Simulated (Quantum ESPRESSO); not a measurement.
# BaTiO3 (Pm-3m) in Quantum ESPRESSO: notebook

One crystal, BaTiO3, is run at these levels: PBE, HSE06; tasks: single point.

Everything below comes from runs of Quantum ESPRESSO 7.5. Logs are shortened: lines on timing, memory, paths and dates and some standing lists are left out, and cuts for length are marked.

## (1) Starting point

It takes space group Pm-3m (No. 221, cubic). Conventional cell: a = 4.006 Å, b = 4.006 Å, c = 4.006 Å, α = 90.00°, β = 90.00°, γ = 90.00°. Around Ba (site symmetry m-3m) lie 12 O at 2.83 Å. Around Ti (site symmetry m-3m) lie 6 O at 2.00 Å. Around O (site symmetry 4/mmm) lie 2 Ti at 2.00 Å.

## (2) Single point, PBE

pw.in

```
&CONTROL
  calculation = 'scf'
  prefix = 'pwscf'
  outdir = './tmp'
  pseudo_dir = './pseudo'
  tprnfor = .true.
  tstress = .true.
  disk_io = 'nowf'
/
&SYSTEM
  ibrav = 0
  nat = 5
  ntyp = 3
  ecutwfc = 88
  nbnd = 28
  occupations = 'smearing'
  smearing = 'fd'
  degauss = 0.00367493
/
&ELECTRONS
  conv_thr = 1d-09
  electron_maxstep = 120
  mixing_beta = 0.5
/
ATOMIC_SPECIES
Ba   137.3270 Ba_ONCV_PBE-1.2.upf
Ti    47.8670 Ti_ONCV_PBE-1.2.upf
O     15.9990 O_ONCV_PBE-1.2.upf
CELL_PARAMETERS angstrom
   4.0060000000    0.0000000000    0.0000000000
   0.0000000000    4.0060000000    0.0000000000
   0.0000000000    0.0000000000    4.0060000000
ATOMIC_POSITIONS crystal
Ba     0.5000000000    0.5000000000    0.5000000000
Ti     0.0000000000    0.0000000000    0.0000000000
O      0.0000000000    0.0000000000    0.5000000000
O      0.0000000000    0.5000000000    0.0000000000
O      0.5000000000    0.0000000000    0.0000000000
K_POINTS automatic
4 4 4 0 0 0
```

Potentials or basis: SG15 PBE 1.2.

Started as:

```
$ OMP_NUM_THREADS=1 mpirun -n 4 pw.x -nk 2 -in pw.in > pw.out
```

pw.out:

```text
This program is part of the open-source Quantum ESPRESSO suite
     for quantum simulation of materials; please cite
[... 6 lines left out ...]
     using ibrav=0 with symmetry is DISCOURAGED, use correct ibrav instead

     K-points division:     npool     =       2
     Subspace diagonalization in iterative solution of the eigenvalue problem:
     a serial algorithm will be used

     --------------------
     sticks:   dense  smooth     PW     G-vecs:    dense   smooth      PW
     Min         802     802    236                24244    24244    3760
     Max         803     803    237                24245    24245    3761
     Sum        1605    1605    473                48489    48489    7521

     Using Slab Decomposition

     bravais-lattice index     =            0
     lattice parameter (alat)  =       7.5702  a.u.
     unit-cell volume          =     433.8398 (a.u.)^3
     number of atoms/cell      =            5
     number of atomic types    =            3
     number of electrons       =        40.00
     number of Kohn-Sham states=           28
     kinetic-energy cutoff     =      88.0000  Ry
     charge density cutoff     =     352.0000  Ry
     scf convergence threshold =      1.0E-09
     mixing beta               =       0.5000
     number of iterations used =            8  plain     mixing
     Exchange-correlation= PBE
                           (   1   4   3   4   0   0   0)

     celldm(1)=   7.570243  celldm(2)=   0.000000  celldm(3)=   0.000000
     celldm(4)=   0.000000  celldm(5)=   0.000000  celldm(6)=   0.000000

     crystal axes: (cart. coord. in units of alat)
               a(1) = (   1.000000   0.000000   0.000000 )
               a(2) = (   0.000000   1.000000   0.000000 )
               a(3) = (   0.000000   0.000000   1.000000 )

     reciprocal axes: (cart. coord. in units 2 pi/alat)
               b(1) = (  1.000000  0.000000  0.000000 )
               b(2) = (  0.000000  1.000000  0.000000 )
               b(3) = (  0.000000  0.000000  1.000000 )

     PseudoPot. # 1 for Ba read from file:
     Ba_ONCV_PBE-1.2.upf
     Pseudo is Norm-conserving, Zval = 10.0
     Generated using ONCVPSP code by D. R. Hamann
     Using radial grid of  602 points,  8 beta functions with:
                l(1) =   0
                l(2) =   0
                l(3) =   1
                l(4) =   1
                l(5) =   2
                l(6) =   2
                l(7) =   3
                l(8) =   3

     PseudoPot. # 2 for Ti read from file:
     Ti_ONCV_PBE-1.2.upf
     Pseudo is Norm-conserving, Zval = 12.0
     Generated using ONCVPSP code by D. R. Hamann
     Using radial grid of  602 points,  6 beta functions with:
                l(1) =   0
                l(2) =   0
                l(3) =   1
                l(4) =   1
                l(5) =   2
                l(6) =   2

     PseudoPot. # 3 for O  read from file:
     O_ONCV_PBE-1.2.upf
     Pseudo is Norm-conserving, Zval =  6.0
     Generated using ONCVPSP code by D. R. Hamann
     Using radial grid of  602 points,  4 beta functions with:
                l(1) =   0
                l(2) =   0
                l(3) =   1
                l(4) =   1

     atomic species   valence    mass     pseudopotential
     Ba               10.00   137.32700     Ba( 1.00)
     Ti               12.00    47.86700     Ti( 1.00)
     O                 6.00    15.99900     O ( 1.00)

     48 Sym. Ops., with inversion, found

   Cartesian axes

     site n.     atom                  positions (alat units)
         1        Ba     tau(   1) = (   0.5000000   0.5000000   0.5000000  )
         2        Ti     tau(   2) = (   0.0000000   0.0000000   0.0000000  )
         3        O      tau(   3) = (   0.0000000   0.0000000   0.5000000  )
         4        O      tau(   4) = (   0.0000000   0.5000000   0.0000000  )
         5        O      tau(   5) = (   0.5000000   0.0000000   0.0000000  )

     number of k points=    10  Fermi-Dirac smearing, width (Ry)=  0.0037
                       cart. coord. in units 2pi/alat
        k(    1) = (   0.0000000   0.0000000   0.0000000), wk =   0.0312500
        k(    2) = (   0.0000000   0.0000000   0.2500000), wk =   0.1875000
        k(    3) = (   0.0000000   0.0000000  -0.5000000), wk =   0.0937500
        k(    4) = (   0.0000000   0.2500000   0.2500000), wk =   0.3750000
        k(    5) = (   0.0000000   0.2500000  -0.5000000), wk =   0.3750000
        k(    6) = (   0.0000000  -0.5000000  -0.5000000), wk =   0.0937500
        k(    7) = (   0.2500000   0.2500000   0.2500000), wk =   0.2500000
        k(    8) = (   0.2500000   0.2500000  -0.5000000), wk =   0.3750000
        k(    9) = (   0.2500000  -0.5000000  -0.5000000), wk =   0.1875000
        k(   10) = (  -0.5000000  -0.5000000  -0.5000000), wk =   0.0312500

     Dense  grid:    48489 G-vectors     FFT dimensions: (  45,  45,  45)

     Initial potential from superposition of free atoms

     starting charge      39.4956, renormalised to      40.0000
     Starting wfcs are random

     Self-consistent Calculation

     iteration #  1     ecut=    88.00 Ry     beta= 0.50
     Davidson diagonalization with overlap
     ethr =  1.00E-02,  avg # of iterations = 11.7

     total energy              =    -262.76912410 Ry
     estimated scf accuracy    <       1.62790521 Ry

     iteration #  2     ecut=    88.00 Ry     beta= 0.50
     Davidson diagonalization with overlap
     ethr =  4.07E-03,  avg # of iterations =  5.2

     total energy              =    -262.55570311 Ry
     estimated scf accuracy    <       3.99559366 Ry

     iteration #  3     ecut=    88.00 Ry     beta= 0.50
     Davidson diagonalization with overlap
     ethr =  4.07E-03,  avg # of iterations =  2.0

     total energy              =    -263.41132150 Ry
     estimated scf accuracy    <       0.26526123 Ry

     iteration #  4     ecut=    88.00 Ry     beta= 0.50
     Davidson diagonalization with overlap
     ethr =  6.63E-04,  avg # of iterations =  1.5

     total energy              =    -263.37679116 Ry
     estimated scf accuracy    <       0.09740978 Ry

     iteration #  5     ecut=    88.00 Ry     beta= 0.50
     Davidson diagonalization with overlap
     ethr =  2.44E-04,  avg # of iterations =  2.4

     total energy              =    -263.40047888 Ry
     estimated scf accuracy    <       0.01445401 Ry

     iteration #  6     ecut=    88.00 Ry     beta= 0.50
     Davidson diagonalization with overlap
     ethr =  3.61E-05,  avg # of iterations =  5.1

     total energy              =    -263.40326439 Ry
     estimated scf accuracy    <       0.00006082 Ry

     iteration #  7     ecut=    88.00 Ry     beta= 0.50
     Davidson diagonalization with overlap
     ethr =  1.52E-07,  avg # of iterations = 10.2

     total energy              =    -263.40366785 Ry
     estimated scf accuracy    <       0.00010754 Ry

     iteration #  8     ecut=    88.00 Ry     beta= 0.50
     Davidson diagonalization with overlap
     ethr =  1.52E-07,  avg # of iterations =  1.0

     total energy              =    -263.40364968 Ry
     estimated scf accuracy    <       0.00005879 Ry

     iteration #  9     ecut=    88.00 Ry     beta= 0.50
     Davidson diagonalization with overlap
     ethr =  1.47E-07,  avg # of iterations =  1.0

     total energy              =    -263.40365743 Ry
     estimated scf accuracy    <       0.00000040 Ry

     iteration # 10     ecut=    88.00 Ry     beta= 0.50
     Davidson diagonalization with overlap
     ethr =  1.00E-09,  avg # of iterations =  4.3

     total energy              =    -263.40365767 Ry
     estimated scf accuracy    <          9.8E-09 Ry

     iteration # 11     ecut=    88.00 Ry     beta= 0.50
     Davidson diagonalization with overlap
     ethr =  2.45E-11,  avg # of iterations =  4.3

     total energy              =    -263.40365767 Ry
     estimated scf accuracy    <          7.0E-09 Ry

     iteration # 12     ecut=    88.00 Ry     beta= 0.50
     Davidson diagonalization with overlap
     ethr =  1.74E-11,  avg # of iterations =  2.0

     total energy              =    -263.40365767 Ry
     estimated scf accuracy    <          1.6E-09 Ry

     iteration # 13     ecut=    88.00 Ry     beta= 0.50
     Davidson diagonalization with overlap
     ethr =  4.04E-12,  avg # of iterations =  2.0

     End of self-consistent calculation

          k = 0.0000 0.0000 0.0000 (  6031 PWs)   bands (ev):

   -46.3150 -22.5239 -22.5239 -22.5239 -14.3542  -6.5250  -5.8532  -5.8532
     0.4453   0.4453   0.4453   8.0055   8.0055   8.0055   9.1774   9.1774
     9.1774  10.1667  10.1667  10.1667  12.1092  12.1092  12.1092  14.2969
    14.2969  15.4556  15.4556  17.7267

          k = 0.0000 0.0000 0.2500 (  6055 PWs)   bands (ev):

   -46.3145 -22.5497 -22.5229 -22.5229 -14.2951  -6.5963  -5.8370  -5.7577
     0.5284   0.5284   0.6536   7.1432   7.8297   7.8297   8.7100   8.7100
     8.7725   9.0890   9.8403   9.8403  12.1727  13.0573  13.0573  14.2995
    15.4964  16.4110  16.5141  18.7686

          k = 0.0000 0.0000-0.5000 (  6062 PWs)   bands (ev):

   -46.3140 -22.5752 -22.5219 -22.5219 -14.2343  -6.7508  -5.8206  -5.5520
     0.6159   0.6159   0.8573   6.3173   7.5542   7.5542   8.3882   8.4299
     8.4762   8.4762   9.6007   9.6007  12.2387  13.8325  13.8325  14.3018
    16.2944  17.4642  17.9827  18.5984

          k = 0.0000 0.2500 0.2500 (  6066 PWs)   bands (ev):

   -46.3140 -22.5488 -22.5480 -22.5220 -14.2463  -6.4907  -5.8227  -5.7627
     0.4304   0.6203   0.7249   6.8312   7.2902   7.6442   7.7924   8.2631
     8.8288   9.2858   9.3627   9.8291  13.0152  13.1504  13.4069  14.8569
    16.2851  17.0537  17.5257  18.9458

          k = 0.0000 0.2500-0.5000 (  6042 PWs)   bands (ev):

   -46.3135 -22.5736 -22.5471 -22.5210 -14.1963  -6.4915  -5.7817  -5.6688
     0.5002   0.6210   0.7177   6.2284   6.9336   7.1086   7.5940   8.0524
     8.9464   9.0135   9.2063   9.8106  13.1116  13.8421  13.9695  14.9591
    17.0972  17.9559  18.9122  19.0235

          k = 0.0000-0.5000-0.5000 (  6088 PWs)   bands (ev):

   -46.3130 -22.5720 -22.5720 -22.5200 -14.1575  -6.1736  -5.7877  -5.7877
     0.4096   0.4096   0.8261   6.0114   6.3057   6.4647   7.6543   7.6543
     8.5733   9.4459   9.4459  10.2313  13.8528  13.8528  14.2787  15.1410
    18.0371  18.2005  18.5948  20.2474

          k = 0.2500 0.2500 0.2500 (  6052 PWs)   bands (ev):

   -46.3135 -22.5478 -22.5469 -22.5469 -14.2040  -6.3160  -5.7731  -5.7731
     0.2879   0.2879   0.8536   6.6023   7.2594   7.2594   7.7858   7.9841
     7.9841   9.5995   9.5995   9.6981  13.5049  13.5222  13.5222  16.2643
    16.2643  17.7492  17.7492  18.5095

          k = 0.2500 0.2500-0.5000 (  6022 PWs)   bands (ev):

   -46.3130 -22.5722 -22.5462 -22.5458 -14.1608  -6.2290  -5.7218  -5.6838
     0.1439   0.3285   0.5911   6.1930   7.0475   7.1292   7.2351   7.8974
     8.1602   9.4061   9.7122   9.7988  13.6154  14.0527  14.0721  16.2226
    17.2664  18.4335  18.5416  18.5800

          k = 0.2500-0.5000-0.5000 (  6032 PWs)   bands (ev):

   -46.3126 -22.5708 -22.5708 -22.5449 -14.1246  -5.9051  -5.7044  -5.7044
     0.0605   0.0605   0.2215   6.0009   6.4730   7.1817   7.3132   7.8580
     7.8580   9.7773   9.7773  10.2558  14.1565  14.1565  14.3930  16.5504
    17.7721  18.0374  18.3871  18.3871

          k =-0.5000-0.5000-0.5000 (  6008 PWs)   bands (ev):

   -46.3121 -22.5695 -22.5695 -22.5695 -14.0912  -5.6153  -5.6153  -5.6153
    -0.2671  -0.2671  -0.2671   5.8211   6.4813   6.4813   7.9408   7.9408
     7.9408  10.2806  10.2806  10.2806  14.5148  14.5148  14.5148  17.1072
    17.1072  17.1072  18.0377  18.0377

     the Fermi energy is    11.2073 ev

!    total energy              =    -263.40365767 Ry
     estimated scf accuracy    <          2.7E-10 Ry
     smearing contrib. (-TS)   =      -0.00000000 Ry
     internal energy E=F+TS    =    -263.40365767 Ry

     The total energy is F=E-TS. E is the sum of the following terms:
     one-electron contribution =     -72.01327063 Ry
     hartree contribution      =      58.79623545 Ry
     xc contribution           =     -43.03758731 Ry
     ewald contribution        =    -207.14903517 Ry

     convergence has been achieved in  13 iterations

     Forces acting on atoms (cartesian axes, Ry/au):

     atom    1 type  1   force =     0.00000000    0.00000000    0.00000000
     atom    2 type  2   force =     0.00000000    0.00000000    0.00000000
     atom    3 type  3   force =     0.00000000    0.00000000    0.00000000
     atom    4 type  3   force =     0.00000000    0.00000000    0.00000000
     atom    5 type  3   force =     0.00000000    0.00000000    0.00000000

     Total force =     0.000000     Total SCF correction =     0.000000

     Computing stress (Cartesian axis) and pressure

          total   stress  (Ry/bohr**3)                   (kbar)     P=       17.42
   0.00011842   0.00000000   0.00000000           17.42        0.00        0.00
   0.00000000   0.00011842   0.00000000            0.00       17.42        0.00
   0.00000000   0.00000000   0.00011842            0.00        0.00       17.42

=------------------------------------------------------------------------------=
   JOB DONE.
=------------------------------------------------------------------------------=
```

Run time: 11 s. Hardware: 4 MPI ranks of Intel Xeon Platinum 8559C (Emerald Rapids), shared host; peak memory 0.28 GiB.

What came out:

```yaml
Free_energy: -3583.7893 eV
Pressure: 1.7 GPa
Band_gap_on_the_k_mesh: 1.83 eV, indirect (least direct gap 1.94 eV)
```

Caveat: spin-orbit coupling is left out, which moves the levels of the heavy elements. A k mesh can miss the band edges.

(Part 1 of 2 ends here.)
